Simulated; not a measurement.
TePtSe: balancing the decomposition

Computed with DFT PBE, scalar-relativistic, plane waves, PAW. All cells share a 420 eV cutoff and Γ-centred k meshes spaced at most about 0.3 Å⁻¹ (about 0.25 or finer for metals, 2π included). No spin polarisation.

Energies over the elements count from the elements' standard structures at the same level, with no fitted energy shifts.

All energies are static (0 K, no zero-point motion). The k mesh leaves some 4 meV/atom of noise in the energy of each metallic cell. No dispersion correction is applied, so the spacing and binding between layers, chains or molecules are poorly described (TePtSe P3m1, PtSe2 P-3m1, Te2Pt P-3m1). Spin–orbit coupling, which can matter for Pt and Te, is left out. The reference forms of Se and Te are held partly by dispersion forces, which this level lacks.

A trial structure of TePtSe (reached from: a relaxed cell, shaken at random and relaxed again; relaxed: space group P3m1 (No. 156), a = 3.951 Å, c = 5.239 Å) has a formation energy of -0.373 eV/atom. At its composition the lowest mixture among the elements and 12 reference phases computed alike (others may be missing) consists of these:

```json
{"phase": "PtSe2 (P-3m1)", "source": "Materials Project", "ΔE_f (eV/atom)": "-0.398"}
{"phase": "Te2Pt (P-3m1)", "source": "COD", "ΔE_f (eV/atom)": "-0.388"}
```

Question: Write the balanced decomposition and find its energy per atom, per formula unit and per mole of formula units.

Answer: Balancing Te, Pt and Se gives 2 TePtSe → PtSe2 + Te2Pt. The left side holds 6 atoms, and the products take 3/6 (PtSe2) and 3/6 (Te2Pt) of them. The mixture therefore lies at 3/6 × (-0.398) + 3/6 × (-0.388) = -0.393 eV/atom. The reaction energy is -0.393 − (-0.373) = -0.020 eV/atom. Times 3 atoms that is -0.060 eV per TePtSe, and times 96.485 it is -6 kJ per mole of TePtSe. Decomposition is downhill, so the trial structure is unstable against this mixture. A margin this small is within the errors of the functional.
